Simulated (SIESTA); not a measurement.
SiTe2 under changes of volume

One of the cells (29.516 Å³/atom); the others are scaled copies at fixed shape and fractional positions:

```xyz
3
Lattice="3.8005 0.0000 0.0000 -1.9002 3.2913 0.0000 0.0000 0.0000 7.0791" Properties=species:S:1:pos:R:3 pbc="T T T"
Te    1.9002    1.0971    1.6041
Te    0.0000    2.1942    5.4750
Si    0.0000    0.0000    0.0000
```

The cell comes from a database or a generator and needn't be the stable form of this composition.

| Item | Value |
| --- | --- |
| Program | SIESTA 5.4.2 |
| Functional | LDA |
| Potentials or basis | PseudoDojo 0.4 standard (LDA files) |
| Basis | DZP (energy shift 0.003 Ry; two zetas on semicore shells) |
| Grid cutoff | 500 Ry |
| Energy shift | 0.003 Ry |
| k mesh | 8 × 8 × 4 |
| Occupations | fermi-dirac, width 0.05 eV |
| Spin | no spin polarisation |

```csv
volume (Å³/atom),energy over the lowest point (meV/atom),pressure (GPa),largest force (eV/Å)
27.745,?,?,?
28.336,0.81,0.9,0.589
28.926,0.00,-0.4,0.408
29.516,3.59,-1.5,0.239
30.107,11.11,-2.5,0.084
30.697,22.09,-3.4,0.059
31.287,36.18,-4.2,0.192
```

Task: What does the run at 27.745 Å³/atom give?

Result: Energy over the lowest point 6.53 meV/atom; pressure 2.3 GPa; largest force 0.787 eV/Å.

Worked out: A Birch-Murnaghan fit of order 3 (a polynomial in V^(-2/3)) to the other rows has its minimum at 28.73 Å³/atom with B0 = V·E''(V) = 60 GPa and B' = 4.7 at fixed shape and positions, which overstates the stiffness. It gives 6.57 meV/atom at 27.745 Å³/atom, against the run's 6.53, and -dE/dV = 2.3 GPa, against 2.3.

Energies are extrapolated to zero smearing.

Caveats: the basis of atomic orbitals isn't converged, which shifts pressures, moduli and gaps.

Time and hardware: 7 timed runs behind this (LDA single point; inputs of 3 atoms) took 84 s to 1.8 min of wall time each (median 94 s), on one thread of Intel Xeon at 2.5 GHz (Skylake/Cascade Lake). Launch command of the longest: `siesta < SiTe2.fdf > SiTe2.out 2>&1`. The hosts were shared with other jobs, which can slow a run.
